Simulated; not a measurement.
**Li6MgBr8: ⁸¹Br nuclear quadrupole resonance**

Cell: a Materials Project structure (computed, not necessarily an observed phase).

Space group Fm-3m (No. 225); a = 10.9184 Å.

| site | Wyckoff | site symmetry | x | y | z |
| --- | --- | --- | --- | --- | --- |
| Li | 24d | m.mm | 0.2500 | 0.0000 | 0.2500 |
| Mg | 4a | m-3m | 0.0000 | 0.0000 | 0.0000 |
| Br8 | 8c | -43m | 0.2500 | 0.2500 | 0.2500 |
| Br10 | 24e | 4m.m | 0.5000 | 0.2445 | 0.5000 |

One atom of each set is listed; the run and its k-mesh use a cell of 15 atoms with edges of 7.72, 7.72, 7.72 Å.

All values are calculated (DFT, LDA, plane waves and PAW (field gradients read without the response of the frozen cores, which leaves them typically 4 to 6 % off), scalar-relativistic, 420 eV cutoff, Γ-centred 5×5×5 k-points, Fermi–Dirac smearing 0.02 eV), not measured.

⁸¹Br: I = 3/2, Q = 257.9 mb (year-2017 value). Static lattice, zero field.

Task: Predict the zero-field ⁸¹Br lines of each site.

Result: For I = 3/2 there is one line, ν = (|C_Q|/2)(1 + η²/3)^½. Sites with |C_Q| under 0.05 MHz are left out.

```csv
site,atoms,V_zz (10²¹ V/m²),C_Q (MHz),η,line frequencies (MHz)
Br10,6,1.26,7.87,0.00,3.93
```

Task: And for ⁷⁹Br (I = 3/2, Q = 308.7 mb) on Br10?

Result: C_Q scales with Q to 9.42 MHz, with lines at 4.71 MHz.

An axis of threefold or higher order runs through Br10, so V_zz lies along it and η is zero.

The run behind this (15 atoms in its input) took 13 s of wall time on one thread of Intel Xeon Platinum 8488C (Sapphire Rapids), with a peak memory of 0.57 GiB. Command: `dft run input.yaml --threads 1 --pin off --max-ram 3072MiB --backend cpu --events-out ev --progress --plain --runs-dir out`. The host was shared with other jobs. The program was a development build.
